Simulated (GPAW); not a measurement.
AlRu:

```xyz
2
Lattice="2.9916 0.0000 0.0000 0.0000 2.9916 0.0000 0.0000 0.0000 2.9916" Properties=species:S:1:pos:R:3 pbc="T T T"
Ru    1.4958    1.4958    1.4958
Al    0.0000    0.0000    0.0000
```

- Program: GPAW 26.7.0
- Task: relaxation of cell and atoms
- Functional: PBE
- Potentials or basis: GPAW PAW data sets (gpaw-data 1.2.1)
- Cutoff: 600 eV
- Basis: pw
- k mesh: 9 × 9 × 9
- Occupations: fermi-dirac, width 0.05 eV
- Spin: no spin polarisation

At the start: pressure 3.2 GPa; volume 13.39 Å³/atom.

Question: Where does the relaxation end?

Answer: Over 9 steps the energy falls by 2.1 meV/atom and the volume is 13.60 Å³/atom (+1.6 %); space group Pm-3m (No. 221, to 0.05 Å).

The path:
| step | energy change (eV) | largest force (eV/Å) | pressure (GPa) | volume (Å³) |
| --- | --- | --- | --- | --- |
| 1 | 0.0000 | 0.0000 | 3.20 | 26.77 |
| 2 | -0.0019 | 0.0000 | 2.34 | 26.88 |
| 3 | -0.0039 | 0.0000 | 0.88 | 27.07 |
| 4 | -0.0040 | 0.0000 | -0.76 | 27.29 |
| 5 | -0.0041 | 0.0000 | -0.71 | 27.28 |
| 6 | -0.0041 | 0.0000 | -0.62 | 27.27 |
| 7 | -0.0042 | 0.0000 | -0.49 | 27.25 |
| 8 | -0.0042 | 0.0000 | -0.32 | 27.23 |
| 9 | -0.0042 | 0.0000 | -0.13 | 27.20 |

Final structure:
```
Ru Al
1.0
     3.00751    0.00000    0.00000
     0.00000    3.00751    0.00000
     0.00000    0.00000    3.00751
Ru Al
1 1
Direct
  0.50000 0.50000 0.50000
  0.00000 0.00000 0.00000
```

Caveat: the real-space grid changes only in steps as the cell moves.

The PBE cell relaxation behind this (2 atoms in its input) took 1.7 min of wall time on one thread of Arm Neoverse V1. The host was shared, so the time is rough.
